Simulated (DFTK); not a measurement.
Input of a DFTK 0.8.2 run:

run.jl

```julia
using DFTK
using PseudoPotentialData
using Unitful, UnitfulAtomic
using LinearAlgebra, Printf
include("save.jl")
disable_threading()

# lattice vectors are the columns
lattice = austrip(1u"Å") * [        2.9194        -1.4597            0.0;
                      0.0   2.5282745638            0.0;
                      0.0            0.0          4.713]
symbols   = [:Ti, :Ti, :O]
positions = [[0.3333333333, 0.6666666667, 0.72126],
             [0.6666666667, 0.3333333333, 0.27874],
             [0.0, 0.0, 0.0]]
pseudopotentials = PseudoFamily("dojo.nc.sr.pbe.v0_4_1.standard.upf")
elements = Dict(s => ElementPsp(s, pseudopotentials) for s in unique(symbols))
atoms    = [elements[s] for s in symbols]

build_model(lattice, positions; symmetries=true) =
    model_DFT(lattice, atoms, positions;
              functionals=PBE(),
              temperature=austrip(0.05u"eV"),
              smearing=Smearing.FermiDirac(),
              symmetries)
Ecut  = 42.0  # hartree
kgrid = [10, 10, 6]
tol   = 1e-6
to_GPa = ustrip(uconvert(u"GPa", 1u"hartree/bohr^3"))

model = build_model(lattice, positions)
basis = PlaneWaveBasis(model; Ecut, kgrid)
display(basis)
scfres = self_consistent_field(basis;
                               tol,
                               nbandsalg=AdaptiveBands(model; n_bands_converge=20))
display(scfres.energies)
@printf "Fermi level: %.6f eV\n" ustrip(auconvert(u"eV", something(scfres.εF, NaN)))
forces = compute_forces_cart(scfres)
println("Forces (eV/Å)")
for (s, f) in zip(symbols, forces)
    @printf "%-3s %12.6f %12.6f %12.6f\n" s ustrip.(auconvert.(u"eV/Å", f))...
end
stress = compute_stresses_cart(scfres)
println("Stress (GPa)")
display(round.(stress * to_GPa; digits=4))
println("Levels at the first k-point (eV): ", round.(ustrip.(auconvert.(u"eV", scfres.eigenvalues[1][1:scfres.n_bands_converge])); digits=4))
save_scf!(scfres; forces, stress)
```

Potentials or basis: dojo.nc.sr.pbe.v0_4_1.standard.upf (PBE).

Run with:

```console
$ julia --threads=1 run.jl  # save.jl only writes the numbers to a file and isn't shown; printed stress counts tension as positive; times include loading and compiling
```

Task: Predict the band gap on the k mesh.

Result: None (metal or under the smearing width).

Task: What does it give for the pressure?

Result: 11.7 GPa.

Stress tensor (GPa, compression positive):
```
 9.65  0.00  0.00
 0.00  9.65  0.00
 0.00  0.00 15.70
```

Caveat: semilocal functionals often make such compounds metallic where correlation or magnetic order opens a gap, which also shifts bond lengths; forces of over 1 eV/Å show positions far from the minimum, so gaps and moduli don't describe the material at rest.

The PBE single point behind this (3 atoms in its input) took 4.1 min of wall time on one thread of Intel Xeon Platinum 8488C (Sapphire Rapids). The host was shared with other jobs, which can slow a run.
